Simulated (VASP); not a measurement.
Crystal: CuCl.

```
Cu Cl
1.0
     3.72296    0.00000    0.00000
    -1.86148    3.22418    0.00000
     0.00000    0.00000    6.19455
Cu Cl
2 2
Cartesian
  0.0000 2.1495 0.0543
  1.8615 1.0747 3.1515
  0.0000 2.1495 2.3306
  1.8615 1.0747 5.4279
```

```yaml
Program: VASP 6.6.1
Task: relaxation of cell and atoms
Functional: HSE06
Potentials_or_basis: VASP PAW PBE potentials, release 64 (Cu, Cl)
Cutoff: 520 eV
k_mesh: 6 × 6 × 3
Occupations: gaussian, width 0.03 eV
Spin: no spin polarisation
```

At the start: pressure 4.5 GPa; volume 18.59 Å³/atom.

How do energy, volume and symmetry change on relaxing?

Over 14 steps the energy falls by 21.3 meV/atom and the volume is 20.17 Å³/atom (+8.5 %); space group P6_3mc (No. 186, to 0.05 Å).

Step by step:
```
step  energy change (eV)  largest force (eV/Å)  pressure (GPa)  volume (Å³)
   1              0.0000                0.0124            4.49        74.36
   2             -0.0839                0.0082            0.26        80.10
   3             -0.0843                0.0083            0.00        80.47
   4             -0.0845                0.0152            0.06        80.49
   5             -0.0845                0.0352            0.06        80.53
   6             -0.0846                0.0288            0.07        80.52
   7             -0.0845                0.0216            0.06        80.50
   8             -0.0846                0.0239            0.05        80.51
   9             -0.0846                0.0266            0.06        80.51
  10             -0.0846                0.0272            0.06        80.51
  11             -0.0847                0.0252           -0.02        80.63
  12             -0.0848                0.0192           -0.14        80.82
  13             -0.0850                0.0154           -0.03        80.77
  14             -0.0851                0.0035            0.04        80.67
```

Final structure:
```
Cu Cl
1.0
     3.83874    0.00000    0.00000
    -1.91937    3.32444    0.00000
     0.00000    0.00000    6.32154
Cu Cl
2 2
Cartesian
  0.0000 2.2163 0.0429
  1.9194 1.1081 3.2036
  0.0000 2.2163 2.3909
  1.9194 1.1081 5.5517
```

Caveat: the PAW data sets were made with another functional, which shifts forces and pressure a little.

The HSE06 cell relaxation behind this (4 atoms in its input) took 70 min of wall time on 4 MPI ranks of Intel Xeon Platinum 8488C (Sapphire Rapids). Launch command: `mpirun -np 4 vasp_std > vasp.out`. The host was shared, so the time is rough.
